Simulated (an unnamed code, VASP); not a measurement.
# Si24O49 (start site: O_i (6-fold void)) in two plane-wave programs

One calculation is typed for both programs; each brings its own data sets. How far apart do they land? The cell is taken from a series of runs on this material, whose earlier steps may have relaxed, scaled, displaced or heated it; both programs get it as it stands.

Calculated with the unnamed code; plane waves, with VASP 6.6.1 beside it; PBE0.

### 1. The structure

The cell holds 73 atoms: 24 Si and 49 O. Cell: a = 9.896 Å, b = 9.896 Å, c = 10.882 Å, α = 90.0°, β = 90.0°, γ = 120.0°. It derives from SiO2 (SiO2 (P3_221)). Nearest the centre at fractional (0.463, 0.174, 0.405): O73 at 1.60 Å, O30 at 2.20 Å, O38 at 2.21 Å, O49 at 2.24 Å, Si3 at 2.26 Å, O28 at 2.60 Å, O52 at 2.67 Å, Si13 at 2.70 Å.

Structure file:

```xyz
73
Lattice="9.8965 0.0000 0.0000 -4.9482 8.5706 0.0000 0.0000 0.0000 10.8825" Properties=species:S:1:pos:R:3 pbc="T T T"
Si   -1.1172    2.0025    1.7964
Si    1.3369    2.2509   10.8524
Si   -2.6572    8.5433    3.5345
Si   -1.1074    2.0022    7.1936
Si    1.1723    2.1705    5.2009
Si   -2.6089    8.5612    9.0322
Si    6.2525    6.2400    1.7559
Si   -1.1745    6.5123   10.8341
Si   -0.2040    4.3238    3.5613
Si    6.2555    6.2795    7.2369
Si   -1.2162    6.5786    5.3950
Si   -0.0954    4.2795    9.0255
Si    3.8115    1.9920    1.7603
Si    6.3210    2.2779   10.8692
Si    2.3636    8.5523    3.6050
Si    3.9755    2.0437    7.4758
Si    6.2837    2.2265    5.4373
Si    7.3011    0.0318    9.0167
Si    1.2926    6.3194    1.7745
Si    3.7680    6.5435   10.8551
Si    4.8214    4.2347    3.6031
Si    1.2764    6.3597    7.2039
Si    3.7754    6.4993    5.4038
Si    4.9640    4.2972    9.1994
O    -1.1254    3.1969    2.8802
O     0.6681    3.6117    4.7153
O     0.3417    1.7841    1.1531
O     1.1926    1.0531    4.0451
O     2.7912    2.4848    0.6137
O     3.2812    0.6252    2.4369
O    -0.9904    3.1435    8.3212
O     0.8347    3.6219   10.1705
O     0.3267    1.7216    6.4931
O     1.4002    1.1053    9.7152
O     2.9871    3.0588    6.6317
O     3.2844    0.6587    7.9000
O    -3.5249    7.3654    2.8900
O    -1.7787    7.9475    4.7545
O    -2.2078    5.9985    1.0747
O    -1.1151    5.4710    4.2216
O     0.2575    6.7935    0.6328
O     0.7820    4.9520    2.4530
O    -3.5445    7.4478    8.3453
O    -1.6822    7.8867   10.1664
O    -2.2076    6.0368    6.5477
O    -1.0630    5.3744    9.6998
O     0.2307    6.8235    6.0617
O     0.8118    4.9930    7.9081
O     3.8994    3.1273    2.8949
O     5.7469    3.5814    4.7556
O     5.2601    1.7536    1.0873
O     6.3644    1.0784    4.3078
O     7.7865    2.4134    0.6107
O     8.2662    0.6477    2.4905
O     4.1769    2.9658    8.7674
O     5.9526    3.7716   10.3611
O     5.3166    1.7486    6.6430
O     6.3922    1.2013    9.6611
O     7.7523    2.4861    6.0541
O     8.2834    0.6418    7.8891
O     1.4091    7.4591    2.9079
O     3.3126    7.8785    4.7166
O     2.7301    6.0556    1.1033
O     3.8758    5.3546    4.2717
O     5.2108    6.7759    0.6448
O     5.7574    4.8810    2.4564
O     1.3823    7.5189    8.3252
O     3.2471    7.9036   10.1678
O     2.7086    6.0905    6.5324
O     3.9151    5.3890    9.7379
O     5.2084    6.7208    6.0989
O     5.7903    4.9105    7.9570
O     2.7910    2.2350    5.4700
```

### 2. The unnamed code: single point, PBE0

The unnamed code runs on its PAW soft_1 files.

A single point takes one fixed geometry, so differences don't come from the geometry; what else differs is listed under the comparison.

Contents of input.yaml:

```yaml
crystal:
  checkpoint: "../q0.hrelax.run"
  host: checkpoint
basis:
  ecutwfc: 420
  xc_grid: 2
hamiltonian:
  xc: pbe0
  pseudopotentials: { kind: paw, paw: { folder: soft_1 } }
kpoints:
  mp_grid: { grid: [1, 1, 1] }
scf:
  occupations: { method: fixed }
  max_iter: 80
output:
  forces: true
  charged_corrections:
    epsilon: [2.49, 2.49, 2.52]
    static_epsilon: [4.63, 4.63, 4.85]
    defect_position: [0.463281, 0.173531, 0.405135]
  eigenvalues: true
checkpoint:
  read: "../q0.hrelax.run"
  write: "../q0.hyb2.run"
  compress: false
  write_wavefunctions: false
  write_every: 100000
```

On the command line:

```sh
dft run input.yaml --threads 8 --pin off --max-ram 18841MiB --backend cpu --events-out ev --progress --plain --runs-dir out
```

Numbers of over 12 decimals in the logs are rounded to 6 here.

Output:

```text
Warning: checkpoint.read: hamiltonian.xc differs: saved hse06, current pbe0; the SCF iterates under this deck's functional from the saved state
Warning: checkpoint.read: where the exact-exchange loop starts from the saved orbitals it accepts no state on its first cycle, because this run solves another Hamiltonian than the state is shown to have been converged in: a small first step does not show that the loop stands at its own fixed point
crystal.checkpoint: the structure is that of <dir>, a `relax` run, at its step 7: its result, under hse06 at a charge of 0 e; 73 atoms read, 0 with a starting moment; this deck's functional is pbe0; crystal.structure_sha256 for this input is
Engine: dft, aarch64-unknown-linux-gnu
Pseudopotentials: kind: paw
Pseudopotential: Si, paw, valence charge 4, recommended cutoff 420 eV (normal), soft_1/Si.paw
Pseudopotential: O, paw, valence charge 6, recommended cutoff 420 eV (normal), soft_1/O.paw
Functional definition: PBE0
  parameter a = 0.25
  parameter kappa = 0.804
  parameter beta = 0.066725
  exchange = (1 - a)*pbe_x(kappa = kappa, mu = beta*pi^2/3) + a*exact_x
  correlation = pbe_c(beta = beta)
davidson cushion auto → on  (no smearing: the cushion is to keep the highest requested band from converging to the state above it; pin scf.eigensolver.cushion to override)
Crystal: 73 atoms, lattice volume = 923.038 Å³
Basis set: ecut = 420 eV, 18049 PW (Γ), exchange–correlation on 144×144×150 points (8 copies of the dense FFT grid, shifted against one another)
Bands: 268, of which v1, the nominal top of the filled ones, is band 195 counted from 1 (194 counted from 0)
Symmetry: 1 space group operations
Space group: P1 (ITA 1), of the structure as read, at distance tolerance 9.7e-5 Å
k-points: 1
Non-local potential: Si, projectors of the file, l = 0: 2, l = 1: 2, l = 2: 1
Non-local potential: O, projectors of the file, l = 0: 2, l = 1: 2, l = 2: 1
PAW form: soft (Blöchl's): semilocal exchange-correlation on the pseudo side does not see the compensation charge
PAW frozen core: Si, regenerated for the run's functional, and the local potential with it (the file was generated under x = pbe(κ = 0.804, μ = 0.219515), c = pbe(β = 0.066725))
PAW frozen core: O, regenerated for the run's functional, and the local potential with it (the file was generated under x = pbe(κ = 0.804, μ = 0.219515), c = pbe(β = 0.066725))
PAW one-centre angular grid: Si, 110 points (default); XC on 64 Gauss nodes
PAW one-centre angular grid: O, 110 points (default); XC on 64 Gauss nodes
Initial density: read from a saved state, or passed on in memory by an earlier SCF of this step, an earlier step, the calling program or the single point that the run made first
Initial wavefunctions: those read from a saved state, or passed on in memory by an earlier step or the calling program
Functional: x = 0.75 pbe(κ = 0.804, μ = 0.219515) + 0.25 exact, c = pbe(β = 0.066725)
Frozen-core exchange: fock
iter 1 solved again at ethr=1.43e-8 eV; its pass at ethr=1.00e-1 eV (dr2=5.58e-5 eV) is discarded
SCF iter   1: F=—  HF=-43157.109535 eV  |F-HF|=—  |Δ(HF+E_count)|=         —  Δρ=4.77e-4  dr2=9.74e-4  ethr=1.43e-8  ⟨swp⟩=11.0  Hψ=1886  notcnv=0
eigensolver tolerance schedule calibrated: the retry pair's looser diagonalisation under-reported the residual by θ = 0.94 (0.14/decade); ethr = c·dr2/N_el runs at the constant in force after the calibration composes with the one it found (an armed cap, an earlier calibration), c = 5.3e-2
preconditioner: auto → none  [insulator: Δε(μ)=7.793 eV  Ē_g=20.251 eV  n_scr=212 (ndim 8)  ℏωp=24.1 eV  f_vac=0.133]
SCF iter   2: F=—  HF=-43157.109254 eV  |F-HF|=—  |Δ(HF+E_count)|=   2.81e-4  Δρ=1.09e-4  dr2=7.02e-4  ethr=1.43e-8  ⟨swp⟩=4.0  Hψ=1084  notcnv=0
SCF iter   3: F=—  HF=-43157.117314 eV  |F-HF|=—  |Δ(HF+E_count)|=   8.06e-3  Δρ=9.79e-5  dr2=5.01e-5  ethr=1.19e-8  ⟨swp⟩=5.0  Hψ=1061  notcnv=0
SCF iter   4: F=—  HF=-43157.117305 eV  |F-HF|=—  |Δ(HF+E_count)|=   9.54e-6  Δρ=4.28e-5  dr2=1.32e-5  ethr=6.22e-9  ⟨swp⟩=4.0  Hψ=806  notcnv=0
SCF iter   5: F=—  HF=-43157.117347 eV  |F-HF|=—  |Δ(HF+E_count)|=   4.26e-5  Δρ=3.07e-5  dr2=3.89e-6  ethr=1.07e-9  ⟨swp⟩=6.0  Hψ=930  notcnv=0
iter 6 solved again at ethr=2.04e-11 eV; its pass at ethr=4.95e-10 eV (dr2=1.49e-7 eV) is discarded
SCF iter   6: F=—  HF=-43157.117346 eV  |F-HF|=—  |Δ(HF+E_count)|=   9.57e-7  Δρ=6.37e-6  dr2=2.96e-7  ethr=2.04e-11  ⟨swp⟩=4.0  Hψ=1441  notcnv=0
SCF iter   7: F=—  HF=-43157.117347 eV  |F-HF|=—  |Δ(HF+E_count)|=   8.54e-7  Δρ=4.42e-6  dr2=1.06e-7  ethr=2.02e-11  ⟨swp⟩=7.0  Hψ=931  notcnv=0  defer=2
SCF iter   8: F=-43157.117347 eV  HF=-43157.117347 eV  |F-HF|=1.74e-8  |Δ(HF+E_count)|=   2.43e-8  Δρ=1.88e-6  dr2=3.41e-8  ethr=1.29e-11  ⟨swp⟩=5.0  Hψ=863  notcnv=0
SCF 1 converged in 8 iterations: F = -43157.117347 eV  dr2 = 3.41e-8
[...]
preconditioner: auto → none  [insulator: Δε(μ)=7.790 eV  Ē_g=20.248 eV  n_scr=212 (ndim 8)  ℏωp=24.1 eV  f_vac=0.132]
SCF iter   2: F=—  HF=-43157.117344 eV  |F-HF|=—  |Δ(HF+E_count)|=   8.91e-9  Δρ=1.32e-6  dr2=1.06e-8  ethr=1.36e-11  ⟨swp⟩=5.0  Hψ=846  notcnv=0
SCF iter   3: F=—  HF=-43157.117344 eV  |F-HF|=—  |Δ(HF+E_count)|=   6.31e-9  Δρ=8.95e-7  dr2=3.06e-9  ethr=2.18e-12  ⟨swp⟩=12.0  Hψ=753  notcnv=0  defer=2
SCF iter   4: F=—  HF=-43157.117344 eV  |F-HF|=—  |Δ(HF+E_count)|=  5.38e-10  Δρ=4.39e-7  dr2=5.96e-10  ethr=2.92e-12 (applied; sched 1.00e-12)  ⟨swp⟩=3.0  Hψ=596  notcnv=0
SCF iter   5: F=-43157.117344 eV  HF=-43157.117344 eV  |F-HF|=3.27e-10  |Δ(HF+E_count)|=  4.44e-10  Δρ=2.85e-7  dr2=4.04e-10  ethr=2.08e-12 (applied; sched 1.00e-12)  ⟨swp⟩=14.0  Hψ=692  notcnv=0
SCF 2 converged in 5 iterations: F = -43157.117344 eV  dr2 = 4.04e-10
  Residual-converged pass: ⟨swp⟩=4.0  Hψ=658  notcnv=0  max |occ|·‖R‖ = 1.8e-7 eV (tolerance 2.7e-7 eV)  dr2=4.17e-10  dr2_onsite=2.65e-11  max |Δocc| = 0.0e0
hybrid outer 2: dexx = +1.063e-8 eV, tail = 9.57e-10 eV, Δε = 6.99e-5 eV (about 3.36e-6 eV left of the loop's levels), ΔF = 3.63e-4 eV/Å (tail 9.78e-5)
hybrid SCF converged: 2 outer / 13 inner (+0 warm-up), last move |dexx| = 1.06e-8 eV, tail = 9.57e-10 eV
Stability not checked: this state was not tested for a lower state beside it, because the functional holds exact exchange (a hybrid, or Hartree-Fock), whose exchange loop this test does not read (fock_operator; see scf.lower_state_search)
Free energy (F): -43157.117344 eV
Frozen-core exchange: fock
Harris-Foulkes:  -43157.117344 eV  (|F-HF|=3.27e-10)
Internal energy: -43157.117344 eV  (E = F + TS)
E sigma→0 (E₀):  -43157.117344 eV
Fermi energy:    1.457619 eV
--- Per-component energies (eV) ---
  E_band       = -2593.747979
  E_kinetic    = 9572.970335
  E_local      = -24153.456416  (includes V_loc(G=0)·N_el)
  E_nonlocal   = 3035.659594
  E_hartree    = 8887.228949
  E_xc         = -3789.212417
  E_vxc        = -4389.178117  (∫ρ·V_xc dr)
  E_exx        = -1288.640858  (= α·E_x^exact, valence–valence)
  E_paw        = -20156.251160  (= ΣΔE_a)
  E_vpaw       = -1856.960105  (= ΣTr[D̂ρ^β])
  E_aug_tail   = 0.040470  (compensation charges beyond the density's cutoff)
  E_ewald      = -15262.856782
  E_core_change = -2.599058  (= ΣΔE_core)
  E_smearing   = -0.000000  (= −TS)
  E_closure    = -0.000001  (closes the sum)
  Σ components = -43157.117344   (vs F -43157.117344, Δ=7.28e-12)
--- Forces (eV/Å), atoms counted from 1 ---
  atom   1  Si     0.00004767    -0.00010012    -0.00159086
  atom   2  Si     0.00051076    -0.00001737    -0.00154021
  atom   3  Si    -0.00019925    -0.00294237    -0.00473569
  atom   4  O      0.00659313    -0.00100770    -0.00060549
  atom   5  O     -0.00254174    -0.00384859    -0.00395247
  atom   6  O     -0.00197421     0.00580884    -0.00247996
  atom   7  O      0.00593714     0.00200851     0.00540181
  atom   8  O     -0.00160260    -0.00664271     0.00288114
  atom   9  O     -0.00483228     0.00374774     0.00432416
  atom  10  Si    -0.00101813    -0.00048243     0.00395720
  atom  11  Si    -0.00630345    -0.00080086    -0.00196206
  atom  12  Si    -0.00312674     0.00305678     0.00163890
  atom  13  O      0.00602864    -0.00174536    -0.00383443
  atom  14  O     -0.00319923    -0.00516972    -0.00316521
  atom  15  O      0.00062232     0.00551473    -0.00781004
  atom  16  O      0.00630995    -0.00017863     0.00395540
  atom  17  O      0.00411726    -0.00709185     0.00162155
  atom  18  O     -0.00163613     0.00440502     0.00206573
  atom  19  Si     0.00145128    -0.00203536    -0.00350705
  atom  20  Si     0.00003743     0.00059030    -0.00121411
  atom  21  Si     0.00195365    -0.00147331    -0.00054582
  atom  22  O      0.00561933     0.00091460    -0.00016210
  atom  23  O     -0.00417941    -0.00553788    -0.00428104
  atom  24  O     -0.00289331     0.00668295    -0.00107373
[...]
atom  66  Si    -0.00108159    -0.00136131     0.00154162
  atom  67  O      0.00585811    -0.00347633    -0.00384953
  atom  68  O     -0.00437934    -0.00538808    -0.00297773
  atom  69  O     -0.00139922     0.00696722    -0.00425097
  atom  70  O      0.00805088     0.00073261     0.00247027
  atom  71  O     -0.00275440    -0.00551851     0.00180178
  atom  72  O     -0.00403873     0.00428045     0.00256946
  atom  73  O     -0.00420078     0.00670967     0.00689740
  max |Σ_I F_I| component: 6.51e-4 eV/Å
--- Band table (eV) ---
  k-point 0: bands = [... 191 lower, 0.6185, 0.6551, 0.7323, 1.4576, 9.2478, 10.0118, 11.2266, 11.2931, ... 69 higher]
```

Wall time 48 s (8 threads of Arm Neoverse V2, shared host); peak memory 2.3 GiB.

Reading the cycles: dr2 is the Hartree energy of the density residual (eV), the measure of convergence; HF is the Harris–Foulkes estimate of the energy, which meets the free energy F at convergence.

(Part 1 of 2 ends here.)

[Lines on the potential files, build, host, timing and source positions are cut from VASP's logs without a mark.]

[Logs are printed without paths, hosts, clocks, repeated set-up lines and the standing remarks that a program may print on its own settings, such as how far it seeks lower states.]

[Hosts, paths, dates, database ids (printed as entryN), source tags and the programs' standing remarks are cut or masked in the printed files.]

[VASP runs that did not converge can be left out without a line of their own.]
